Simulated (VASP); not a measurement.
BPO4:

```
P O B
1.0
    -2.16600    2.16600    3.32000
     2.16600   -2.16600    3.32000
     2.16600    2.16600   -3.32000
P O B
1 4 1
Direct
  0.00000 0.00000 0.00000
  0.00700 0.60900 0.87800
  0.87100 0.99300 0.60200
  0.73100 0.12900 0.12200
  0.39100 0.26900 0.39800
  0.75000 0.25000 0.50000
```

| Property | Result |
| --- | --- |
| Program | VASP 6.6.1 |
| Task | relaxation of cell and atoms |
| Functional | PBEsol |
| Dispersion | rVV10 |
| Potentials or basis | VASP PAW PBE potentials, release 64 (P, O, B) |
| Cutoff | 600 eV |
| k mesh | 9 × 9 × 9 |
| Occupations | fermi-dirac, width 0.05 eV |
| Spin | no spin polarisation |

At the start: pressure 3.7 GPa; volume 10.38 Å³/atom.

Task: Where does the relaxation end?

Result: Over 16 steps the energy falls by 12.6 meV/atom and the volume is 10.52 Å³/atom (+1.3 %); space group I-4 (No. 82, to 0.05 Å).

The path:
| step | energy change (eV) | largest force (eV/Å) | pressure (GPa) | volume (Å³) |
| --- | --- | --- | --- | --- |
| 1 | 0.0000 | 1.3714 | 3.69 | 62.30 |
| 2 | 0.1862 | 2.8636 | -0.38 | 64.49 |
| 3 | -0.0670 | 0.2829 | 1.64 | 63.02 |
| 4 | -0.0670 | 0.2688 | 1.68 | 63.00 |
| 5 | -0.0670 | 0.2729 | -2.68 | 63.98 |
| 6 | -0.0723 | 0.1325 | -0.56 | 63.49 |
| 7 | -0.0748 | 0.0601 | -0.33 | 63.40 |
| 8 | -0.0755 | 0.0503 | -0.17 | 63.34 |
| 9 | -0.0754 | 0.0913 | 0.00 | 63.24 |
| 10 | -0.0756 | 0.0102 | -0.10 | 63.30 |
| 11 | -0.0756 | 0.0169 | 0.05 | 63.24 |
| 12 | -0.0756 | 0.0174 | 0.05 | 63.24 |
| 13 | -0.0756 | 0.0151 | 0.06 | 63.22 |
| 14 | -0.0757 | 0.0102 | 0.05 | 63.17 |
| 15 | -0.0757 | 0.0121 | 0.03 | 63.07 |
| 16 | -0.0757 | 0.0097 | 0.05 | 63.09 |

Final structure:
```cif
data_structure
_symmetry_space_group_name_H-M 'P 1'
_symmetry_Int_Tables_number 1
_cell_length_a 4.5350
_cell_length_b 4.5350
_cell_length_c 4.5350
_cell_angle_alpha 122.649
_cell_angle_beta 122.649
_cell_angle_gamma 85.470
_cell_volume 63.09
loop_
_atom_site_label
_atom_site_type_symbol
_atom_site_fract_x
_atom_site_fract_y
_atom_site_fract_z
_atom_site_occupancy
P1 P 0.00000 0.00000 0.00000 1
O1 O 0.01404 0.61374 0.88176 1
O2 O 0.86772 0.98596 0.59970 1
O3 O 0.73198 0.13228 0.11824 1
O4 O 0.38626 0.26802 0.40030 1
B1 B 0.75000 0.25000 0.50000 1
```

Caveat: the PAW data sets were made with another functional, which shifts forces and pressure a little.

Time and hardware: the VASP run behind this (6 atoms in its input) took 34 min of wall time on one MPI rank of AMD EPYC 7R43 (Zen 3). Command: `mpirun -np 1 vasp_std > vasp.out`. The host was shared with other jobs, which can slow a run.
